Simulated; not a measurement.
(100) slab cut from the bulk of TaRu, P4/mmm (No. 123); the slab's formula is TaRu:

```xyz
8
Lattice="3.0235 0.0000 0.0000 0.0000 3.3872 0.0000 0.0000 0.0000 25.5821" Properties=species:S:1:pos:R:3 pbc="T T T"
Ta    1.5117    1.6936    7.5000
Ru    0.0000    0.0000    9.0117
Ta    1.5117    1.6936   10.5235
Ru    0.0000    0.0000   12.0352
Ta    1.5117    1.6936   13.5469
Ru    0.0000    0.0000   15.0586
Ta    1.5117    1.6936   16.5704
Ru    0.0000    0.0000   18.0821
```

Computed with DFT PBEsol, scalar-relativistic, plane waves, PAW. Plane waves to 420 eV, a k mesh through Γ of 11×10×1 on the computed 8-atom cell and Gaussian smearing (0.10 eV); no spin polarisation. A dipole correction removes the field between periodic images along c.

Question: What forces act on the atoms?

Answer:
| atom | Fx (eV/Å) | Fy (eV/Å) | Fz (eV/Å) |
| --- | --- | --- | --- |
| Ta1 | 0.000 | 0.000 | 1.091 |
| Ru2 | 0.000 | 0.000 | -0.815 |
| Ta3 | 0.000 | 0.000 | -0.463 |
| Ru4 | 0.000 | 0.000 | 0.134 |
| Ta5 | 0.000 | 0.000 | -0.196 |
| Ru6 | 0.000 | 0.000 | 0.075 |
| Ta7 | 0.000 | 0.000 | 2.840 |
| Ru8 | 0.000 | 0.000 | -2.666 |

Spin–orbit coupling is left out, which can shift energies with elements as heavy as these.

Cost: 1 run of about 3.2 core-minutes, on Intel Xeon Processor @ 2.50GHz (Skylake/Cascade Lake) (shared hosts).